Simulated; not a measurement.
Level of theory: DFT PBE+D3(BJ), scalar-relativistic, plane waves, PAW. Settings: cutoff 420 eV, Γ-centred meshes spaced at most about 0.3 Å⁻¹, and about 0.25 Å⁻¹ or finer for metals (2π included), Gaussian smearing. No spin polarisation.

These are static total energies at zero pressure.

Two relaxed structures of AsP:

A.

```xyz
2
Lattice="1.8147 1.0477 3.1848 -1.8147 1.0477 3.1848 0.0000 -2.0954 3.1848" Properties=species:S:1:pos:R:3 pbc="T T T"
P     0.0000    0.0000    2.2044
As    0.0000    0.0000    7.3500
```

B.

```xyz
4
Lattice="3.4180 0.0000 0.0000 -1.7090 2.9601 0.0000 0.0000 0.0000 10.3663" Properties=species:S:1:pos:R:3 pbc="T T T"
P     0.0000    0.0000    8.4583
P     0.0000    0.0000    1.9081
As    1.7090    0.9867    7.1328
As    1.7090    0.9867    3.2336
```

Question: Which form is favoured at zero pressure, and by what margin per atom?

Answer: A is lower, by 140 meV/atom. A has space group R3m (No. 160), 18.2 Å³/atom and no gap on its mesh; B has space group P-6m2 (No. 187), 26.2 Å³/atom and a gap of 0.71 eV. Counting all near atoms (for each partner element, those within 1.25 times its shortest distance or 1.15 times the sum of covalent radii, where it is the nearest in units of that sum or under 1.3; a plus sign parts groups by distance over the sum of covalent radii), A has As 3+3, P 3+3 and B has As 3, P 3. Origin: A, reached from a Materials Project cell; B, invented.

Kohn–Sham gaps at this level usually fall short of measured ones. Cells relaxed within their symmetry can be saddle points.
